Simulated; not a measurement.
What DFT gives for LuSi₂Rh₂

```
CELL_PARAMETERS angstrom
0.00000 4.04748 0.00000
4.04748 0.00000 0.00000
2.02374 2.02374 -4.99358
ATOMIC_POSITIONS crystal
Rh 0.75000 0.25000 0.50000
Rh 0.25000 0.75000 0.50000
Lu 0.00000 0.00000 0.00000
Si 0.36200 0.36200 0.27600
Si 0.63800 0.63800 0.72400
```

Level: PBE, no spin polarisation; 420 eV; 9×9×9 Γ-centred mesh; cold occupations (width 0.1244 eV); the program, fixed geometry.

**Formation energy.** -0.97 eV an atom against the elements' usual phases (free molecules for gases, crystals otherwise, with no correction for O₂ or N₂), so it is bound against them; other compounds may still compete. Relaxing would lower it.
**Forces.** The largest is on Si4 (and as large on other atoms): 2.88 eV/Å, components (0.00, 0.00, 2.88). It makes 119° with the line to a nearest neighbour, Rh1 at 2.31 Å.
**Stress.** The pressure is 4.8 GPa (compression positive), so with the atoms held at these fractions the cell would first expand; the forces are large, so a full relaxation may end otherwise. The principal stresses 2.7, 5.9, 5.9 GPa differ, so its shape would change too.
**At the Fermi level.** It is a metal, with about 2.3 states/eV a cell as the mean within 0.25 eV of the Fermi level, mostly Rh d (41 %), Lu d (26 %) and Si p (23 %).

Origin: a database entry at a rescaled volume. Caveats: forces this large suggest misplaced atoms in the database entry; atoms or cell far from equilibrium.

Cost: the run behind this (5 atoms in its input) took 69 s of wall time on one thread (processor not recorded). The program was a development build.
